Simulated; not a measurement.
Crystal: KCNO.

```xyz
8
Lattice="0.0000 4.2976 4.3892 3.5736 0.0000 4.3892 3.5736 4.2976 0.0000" Properties=species:S:1:pos:R:3 pbc="T T T"
K     5.3603    6.4463    6.5838
K     1.7868    2.1488    2.1946
O     3.5736    1.1759    4.3892
O     3.5736    7.4192    4.3892
N     3.5736    4.2976    5.6382
N     3.5736    4.2976    3.1402
C     3.5736    4.2976    4.3892
C     0.0000    0.0000    0.0000
```

The cell comes from a database or a generator and needn't be the stable form of this composition.

| Item | Value |
| --- | --- |
| Program | unnamed code |
| Task | single point |
| Functional | PBE |
| Potentials or basis | built-in PAW |
| Cutoff | 420 eV (not typed: the program's choice for these potentials) |
| k mesh | 6 × 6 × 6 |
| Occupations | fermi-dirac, width 0.05 eV |
| Spin | no spin polarisation |

On this cell: pressure -0.9 GPa; largest force 0.624 eV/Å; band gap on the k mesh 2.00 eV, indirect (least direct gap 2.13 eV).

The same run follows on a disturbed copy (atoms moved at random, drawn with an rms of 0.05 Å):

```
CELL_PARAMETERS angstrom
0.00000 4.29755 4.38919
3.57356 0.00000 4.38919
3.57356 4.29755 0.00000
ATOMIC_POSITIONS crystal
K 0.74116 0.75842 0.75761
K 0.24879 0.24679 0.26319
O 0.13620 0.86787 0.13779
O 0.86922 0.14576 0.85015
N 0.64260 0.64211 0.36715
N 0.36843 0.35972 0.63765
C 0.51031 0.49630 0.48181
C 0.98811 0.00398 0.00922
```

Task: What changes?

Result: The energy moves by +28.2 meV/atom; pressure -0.7 GPa; largest force 2.640 eV/Å; band gap on the k mesh 1.40 eV, indirect (least direct gap 1.55 eV).

Forces on the atoms (eV/Å):
```
K   -0.081  0.011  0.028
K   -0.031 -0.066  0.065
O    0.290 -1.895 -0.417
O    0.412  2.533 -0.618
N   -0.420 -0.343  1.914
N   -0.482 -0.352 -1.906
C    0.960  0.717  0.076
C   -0.648 -0.604  0.858
```

Stress tensor (GPa, compression positive):
```
-0.13 -0.19  0.16
-0.19 -7.23  0.24
 0.16  0.24  5.26
```

A k mesh can miss the band edges.

Timing: of two timed runs behind this (PBE single point; inputs of 8 atoms), the shorter took 3 s of wall time and the longer 16 s, on 4 threads of Arm Neoverse V1. Launch command: `dft run input.yaml --threads 4 --pin off --max-ram 10240MiB --backend cpu --events-out ev --progress --plain --runs-dir out`. The hosts were shared, and the program was a development build.
